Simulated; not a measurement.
## Calculated field gradients at the nuclei for CaPHO4

The cell is a computed structure from the Materials Project (it need not be an observed phase), atoms as given.

```
Ca H P O
1.0
     6.61754    0.00000    0.00000
     0.18885    6.88734    0.00000
     0.78124    1.68681    6.72800
Ca H P O
4 4 4 16
Direct
  0.56039 0.70034 0.27230
  0.43853 0.28959 0.73101
  0.16192 0.83731 0.66861
  0.83150 0.18647 0.33553
  0.11948 0.53050 0.54050
  0.26223 0.46569 0.04604
  0.74493 0.53990 0.94861
  0.00158 0.99110 0.02391
  0.62122 0.78924 0.71642
  0.37562 0.20637 0.27678
  0.04896 0.69409 0.20674
  0.94260 0.28894 0.78907
  0.78913 0.27520 0.65047
  0.19573 0.69095 0.36278
  0.08204 0.10550 0.83113
  0.94061 0.90585 0.16102
  0.66760 0.67366 0.93446
  0.33441 0.32849 0.05953
  0.50495 0.64593 0.63035
  0.48576 0.34710 0.37079
  0.82017 0.85824 0.59176
  0.17486 0.13631 0.39725
  0.47815 0.95811 0.74278
  0.51914 0.03833 0.24869
  0.16902 0.66972 0.01457
  0.84538 0.33510 0.98024
  0.88103 0.54325 0.28669
  0.10157 0.46592 0.69011
```

Atom numbers follow the list; atoms alike are taken as one site, whose name carries the number of the first.

Computed with an electronic-structure code: DFT, PBEsol, plane waves and PAW, scalar-relativistic, 420 eV cutoff, Γ-centred 3×3×3 k-points, Fermi–Dirac smearing 0.02 eV.

V_zz is the principal component of the electric field gradient with the largest magnitude, η = (V_xx − V_yy)/V_zz and C_Q = eQV_zz/h. Directions are in the Cartesian axes of the cell vectors above, for the atom listed; none is given where the gradient is under 0.02 or η is above 0.95.

Task: Which values are expected at the nuclei?

Result: 

```json
{"site": "Ca1", "first atom": "1", "first shell": "6 O at 2.30–2.43 Å", "V_zz (10²¹ V/m²)": "-3.06", "η": "0.93", "direction of V_zz (x, y, z)": "-0.57 0.80 0.20"}
{"site": "Ca2", "first atom": "2", "first shell": "7 O at 2.27–2.65 Å", "V_zz (10²¹ V/m²)": "3.16", "η": "0.54", "direction of V_zz (x, y, z)": "0.67 0.12 0.74"}
{"site": "Ca3", "first atom": "3", "first shell": "8 O at 2.37–2.61 Å", "V_zz (10²¹ V/m²)": "-1.84", "η": "0.75", "direction of V_zz (x, y, z)": "0.74 0.08 0.67"}
{"site": "Ca4", "first atom": "4", "first shell": "8 O at 2.36–2.57 Å", "V_zz (10²¹ V/m²)": "1.28", "η": "0.61", "direction of V_zz (x, y, z)": "0.76 0.10 -0.64"}
{"site": "H5", "first atom": "5", "first shell": "1 O at 1.02 Å; also 1 O at 1.50 Å", "V_zz (10²¹ V/m²)": "2.28", "η": "0.07", "direction of V_zz (x, y, z)": "0.04 -0.13 0.99"}
{"site": "H6", "first atom": "6", "first shell": "1 O at 1.04 Å; also 1 O at 1.50 Å", "V_zz (10²¹ V/m²)": "1.97", "η": "0.19", "direction of V_zz (x, y, z)": "-0.45 0.89 -0.07"}
{"site": "H7", "first atom": "7", "first shell": "1 O at 1.03 Å; also 1 O at 1.52 Å", "V_zz (10²¹ V/m²)": "2.08", "η": "0.17", "direction of V_zz (x, y, z)": "-0.49 0.87 -0.08"}
{"site": "H8", "first atom": "8", "first shell": "1 O at 1.04 Å; also 1 O at 1.43 Å", "V_zz (10²¹ V/m²)": "1.96", "η": "0.21", "direction of V_zz (x, y, z)": "-0.26 -0.38 0.89"}
{"site": "P9", "first atom": "9", "first shell": "4 O at 1.51–1.59 Å", "V_zz (10²¹ V/m²)": "3.71", "η": "0.42", "direction of V_zz (x, y, z)": "0.33 -0.16 0.93"}
{"site": "P10", "first atom": "10", "first shell": "4 O at 1.51–1.59 Å", "V_zz (10²¹ V/m²)": "3.70", "η": "0.38", "direction of V_zz (x, y, z)": "0.31 -0.19 0.93"}
{"site": "P11", "first atom": "11", "first shell": "4 O at 1.51–1.58 Å", "V_zz (10²¹ V/m²)": "3.27", "η": "0.48", "direction of V_zz (x, y, z)": "-0.51 0.84 -0.17"}
{"site": "P12", "first atom": "12", "first shell": "4 O at 1.50–1.60 Å", "V_zz (10²¹ V/m²)": "4.29", "η": "0.34", "direction of V_zz (x, y, z)": "0.52 0.71 -0.48"}
{"site": "O13", "first atom": "13", "first shell": "1 P at 1.50 Å; also 2 Ca at 2.33–2.41 Å", "V_zz (10²¹ V/m²)": "7.62", "η": "0.23", "direction of V_zz (x, y, z)": "0.78 0.25 0.57"}
{"site": "O14", "first atom": "14", "first shell": "1 P at 1.53 Å; also 1 H at 1.50 Å, 2 Ca at 2.42–2.56 Å", "V_zz (10²¹ V/m²)": "7.30", "η": "0.29", "direction of V_zz (x, y, z)": "0.68 0.13 0.72"}
{"site": "O15", "first atom": "15", "first shell": "1 P at 1.53 Å; also 1 H at 1.43 Å, 2 Ca at 2.41–2.65 Å", "V_zz (10²¹ V/m²)": "7.24", "η": "0.47", "direction of V_zz (x, y, z)": "-0.58 0.79 -0.21"}
{"site": "O16", "first atom": "16", "first shell": "1 H at 1.04 Å, 1 P at 1.58 Å, angle 110°; also 2 Ca at 2.57–2.86 Å", "V_zz (10²¹ V/m²)": "9.19", "η": "0.99", "direction of V_zz (x, y, z)": "–"}
{"site": "O17", "first atom": "17", "first shell": "1 H at 1.03 Å, 1 P at 1.59 Å, angle 117°; also 1 Ca at 2.43 Å", "V_zz (10²¹ V/m²)": "10.48", "η": "0.94", "direction of V_zz (x, y, z)": "0.43 -0.63 0.65"}
{"site": "O18", "first atom": "18", "first shell": "1 H at 1.04 Å, 1 P at 1.59 Å, angle 118°; also 1 Ca at 2.40 Å", "V_zz (10²¹ V/m²)": "10.53", "η": "0.92", "direction of V_zz (x, y, z)": "0.39 -0.65 0.65"}
{"site": "O19", "first atom": "19", "first shell": "1 P at 1.54 Å; also 3 Ca at 2.42–2.61 Å", "V_zz (10²¹ V/m²)": "7.48", "η": "0.15", "direction of V_zz (x, y, z)": "0.59 0.71 0.38"}
{"site": "O20", "first atom": "20", "first shell": "1 P at 1.54 Å; also 3 Ca at 2.41–2.53 Å", "V_zz (10²¹ V/m²)": "7.41", "η": "0.14", "direction of V_zz (x, y, z)": "0.55 0.72 0.43"}
{"site": "O21", "first atom": "21", "first shell": "1 P at 1.51 Å; also 2 Ca at 2.37–2.51 Å", "V_zz (10²¹ V/m²)": "7.66", "η": "0.30", "direction of V_zz (x, y, z)": "0.81 0.21 -0.54"}
{"site": "O22", "first atom": "22", "first shell": "1 P at 1.51 Å; also 2 Ca at 2.36–2.43 Å", "V_zz (10²¹ V/m²)": "7.65", "η": "0.33", "direction of V_zz (x, y, z)": "0.81 0.20 -0.54"}
{"site": "O23", "first atom": "23", "first shell": "1 P at 1.51 Å, 2 Ca at 2.27–2.43 Å", "V_zz (10²¹ V/m²)": "7.64", "η": "0.17", "direction of V_zz (x, y, z)": "-0.62 0.78 0.05"}
{"site": "O24", "first atom": "24", "first shell": "1 P at 1.51 Å; also 2 Ca at 2.30–2.53 Å", "V_zz (10²¹ V/m²)": "7.58", "η": "0.13", "direction of V_zz (x, y, z)": "-0.61 0.79 0.06"}
{"site": "O25", "first atom": "25", "first shell": "1 P at 1.52 Å; also 1 H at 1.50 Å, 1 Ca at 2.41 Å", "V_zz (10²¹ V/m²)": "7.55", "η": "0.63", "direction of V_zz (x, y, z)": "-0.43 0.40 0.81"}
{"site": "O26", "first atom": "26", "first shell": "1 P at 1.52 Å; also 1 H at 1.52 Å, 1 Ca at 2.43 Å", "V_zz (10²¹ V/m²)": "7.72", "η": "0.52", "direction of V_zz (x, y, z)": "-0.36 0.47 0.81"}
{"site": "O27", "first atom": "27", "first shell": "1 P at 1.51 Å; also 2 Ca at 2.36–2.42 Å", "V_zz (10²¹ V/m²)": "7.43", "η": "0.40", "direction of V_zz (x, y, z)": "0.75 0.59 -0.31"}
{"site": "O28", "first atom": "28", "first shell": "1 H at 1.02 Å, 1 P at 1.60 Å, angle 123°; also 2 Ca at 2.52–2.57 Å", "V_zz (10²¹ V/m²)": "10.39", "η": "0.61", "direction of V_zz (x, y, z)": "-0.41 -0.49 0.77"}
```

At O13, O14, O15, O19, O20 and O21 and others V_zz points along its bond to P (within 6°) in each case. At H5, H6, H7 and H8 V_zz points along its bond to O (within 5°) in each case. At O23 V_zz points along its shortest bond, to P (within 5°).

The largest force is 0.9 eV/Å, so the atoms aren't at the calculated equilibrium and relaxing them would move these values. Where η is near 1 the sign of V_zz means little.

The run took 1.7 min of wall time (1.7 min of CPU time) and 0.69 GiB at its peak, on 1 thread of Arm Neoverse V2 (aarch64; 8 cores open to the job, memory cap 2.5 GiB, no GPU), a shared host with a load of 0.5 a core.
